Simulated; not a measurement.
Cu₃Sn: moving Cu off its site

Cu₃Sn, P6_3/mmc, a = 5.454 Å, c = 4.292 Å. The structure is a Materials Project entry; whether it is the stable form wasn't checked. The program: PBEsol, PAW, 420 eV, Γ-centred 12×12×10 mesh on 8 atoms, Gaussian smearing 0.15 eV; no spin polarisation.

```yaml
crystal:
  lattice:
    - [5.45389, 0.00000, 0.00000]
    - [-2.72694, 4.72320, 0.00000]
    - [0.00000, 0.00000, 4.29241]
  atoms:
    - { symbol: Cu, position: [0.15612, 0.84388, 0.75000] }
    - { symbol: Cu, position: [0.31225, 0.15612, 0.25000] }
    - { symbol: Cu, position: [0.84388, 0.68775, 0.25000] }
    - { symbol: Cu, position: [0.15612, 0.31225, 0.75000] }
    - { symbol: Cu, position: [0.68775, 0.84388, 0.75000] }
    - { symbol: Cu, position: [0.84388, 0.15612, 0.25000] }
    - { symbol: Sn, position: [0.33333, 0.66667, 0.25000] }
    - { symbol: Sn, position: [0.66667, 0.33333, 0.75000] }
```

Atom 1 (Cu) moves by x along the unit vector (-0.500, 0.866, 0.000), with its periodic images; all else is held. y is the free energy of the cell over the start, F the force along the path summed over the moved atoms.

```tsv
x (Å)	y (meV)	F (eV/Å)
-0.2000	?	?
-0.1333	36.4	0.55
-0.0667	8.9	0.28
0.0000	0.0	-0.01
0.0667	11.3	-0.33
0.1333	45.2	-0.69
0.2000	105.3	-1.12
```

Task: Fit y = c1 x + c2 x² + c3 x³ to the energies of the other rows, give the force constant, and predict energy and force of the missing row.

Result: Least squares on the rows shown. y = 8.601 x + 2299 x² + 1441 x³. The force constant is 2 c2 = 4.60 eV/Å² (for all images moving together, not for a lone atom). The force −dy/dx at the missing row is 0.74 eV/Å (computed 0.81). At x = -0.2000 the fit asked for gives 78.7 meV. The run gave 81.8 meV, so the fit is 3.1 meV too low, 2.9 % of the span of the series, against an rms of 0.2 meV on the fitted rows. The row lies outside the fitted range. With a term in x⁴ added, a fit to the same known rows predicts 82.0 meV, so most of the miss is curvature that the known rows already hold.

The copper atom sits in a single, slightly lopsided well. At each matched pair of displacements the energy is higher on the positive side, reaching 105.3 meV against 81.8 meV at the ends. The geometry suggests why: positive x carries the atom towards its closer in-plane copper neighbours, and negative x towards the more distant ones. Overlap repulsion between filled d shells and compressed sp electron density rises steeply as a contact shortens, which probably outweighs the changes in the Cu–Sn contacts.

The cubic term captures this asymmetry but also keeps softening the negative side as the displacement grows. A positive quartic term counters that, consistent with the cubic fit underestimating both the energy and the restoring force at the missing row. The small force at the origin places the starting position close to the minimum along this line. The curvature supports a local restoring force with the neighbours clamped; letting them relax would lower the energy cost of a given displacement, so it can't be read as a migration barrier.

Time and hardware: 7 of the runs behind this (PBEsol single point; inputs of 8 atoms) needed 12 to 63 s of wall time each (median 61 s), on 2 threads of AMD EPYC 9R45 (Zen 5). Launch command: `dft run input.yaml --threads 2 --pin off --max-ram 5120MiB --backend cpu --events-out ev --progress --plain --runs-dir out`. The hosts were shared, and the program was a development build.
